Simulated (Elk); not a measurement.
## Zn L3-edge absorption of ZnPt

```
CELL_PARAMETERS angstrom
2.85086 0.00000 0.00000
0.00000 2.85086 0.00000
0.00000 0.00000 3.49456
ATOMIC_POSITIONS crystal
Zn 0.50000 0.50000 0.50000
Pt 0.00000 0.00000 0.00000
```

Atoms are numbered in the order listed.

The cell is the one relaxed in the Materials Project (mp-894), not relaxed further here; entries there can be hypothetical.

Computed with DFT, PBE, all-electron APW+lo, Dirac cores, scalar-relativistic bands with second-variational spin-orbit coupling in Elk 11.2.3 with local patches.

The runs use a Γ-centred 12×12×9 k mesh, Fermi–Dirac smearing of 0.272 eV, R·Kmax = 8 on the mean sphere radius, lmax = 10, no spin polarisation; no run of a second program bears this one out, and levels, gaps and moments can depend on Elk's basis and start; Elk's second-variational spin–orbit coupling lacks p1/2 local orbitals, so p splittings of heavy atoms come out low, by 10 to 20 %.

The Zn 2p shell is put among the bands by a local orbital, and Im ε is summed over dipole transitions between independent particles: no core hole and no many-body shifts, Lorentzian width 0.27 eV, then smoothed by a Gaussian of σ = 0.45 eV. The mean is that of the xx, yy and zz components. Energies count from the threshold (the core level to the lowest empty state), 993 eV on the Kohn–Sham scale; measured edges lie higher. Transitions from the deeper spin–orbit partner start 23.5 eV higher and lie outside the range shown. Heights depend on the basis, and the smearing of the occupations adds weight just under the threshold. Peak positions grow less certain, by 1 to 2 eV, past some 12 eV over an onset, and fine ripples come from the finite k mesh.

Intensity scaled to 100 at the maximum of the mean:

```json
{"E − threshold (eV)": "-1.4", "mean": "5", "E ∥ x": "5", "E ∥ y": "5", "E ∥ z": "5"}
{"E − threshold (eV)": "-0.1", "mean": "21", "E ∥ x": "21", "E ∥ y": "21", "E ∥ z": "21"}
{"E − threshold (eV)": "1.1", "mean": "41", "E ∥ x": "42", "E ∥ y": "42", "E ∥ z": "38"}
{"E − threshold (eV)": "2.4", "mean": "47", "E ∥ x": "48", "E ∥ y": "48", "E ∥ z": "45"}
{"E − threshold (eV)": "3.7", "mean": "65", "E ∥ x": "62", "E ∥ y": "62", "E ∥ z": "72"}
{"E − threshold (eV)": "5.0", "mean": "66", "E ∥ x": "68", "E ∥ y": "68", "E ∥ z": "63"}
{"E − threshold (eV)": "6.2", "mean": "65", "E ∥ x": "68", "E ∥ y": "68", "E ∥ z": "59"}
{"E − threshold (eV)": "7.5", "mean": "62", "E ∥ x": "64", "E ∥ y": "64", "E ∥ z": "58"}
{"E − threshold (eV)": "8.8", "mean": "76", "E ∥ x": "77", "E ∥ y": "77", "E ∥ z": "75"}
{"E − threshold (eV)": "10.1", "mean": "91", "E ∥ x": "89", "E ∥ y": "89", "E ∥ z": "95"}
{"E − threshold (eV)": "11.4", "mean": "88", "E ∥ x": "86", "E ∥ y": "86", "E ∥ z": "90"}
{"E − threshold (eV)": "12.6", "mean": "85", "E ∥ x": "85", "E ∥ y": "85", "E ∥ z": "84"}
{"E − threshold (eV)": "13.9", "mean": "100", "E ∥ x": "101", "E ∥ y": "101", "E ∥ z": "97"}
{"E − threshold (eV)": "15.2", "mean": "93", "E ∥ x": "97", "E ∥ y": "97", "E ∥ z": "84"}
{"E − threshold (eV)": "16.5", "mean": "87", "E ∥ x": "84", "E ∥ y": "84", "E ∥ z": "92"}
{"E − threshold (eV)": "17.7", "mean": "81", "E ∥ x": "78", "E ∥ y": "78", "E ∥ z": "87"}
```

List the distinct peaks of the mean spectrum (prominence of 5 units or more within this range), on the full energy grid.

5.4 eV (68), 10.7 eV (94), 13.7 eV (100).

Run time: the Elk run behind this (2 atoms in its input) needed 9.6 min of wall time on one thread (processor not recorded).
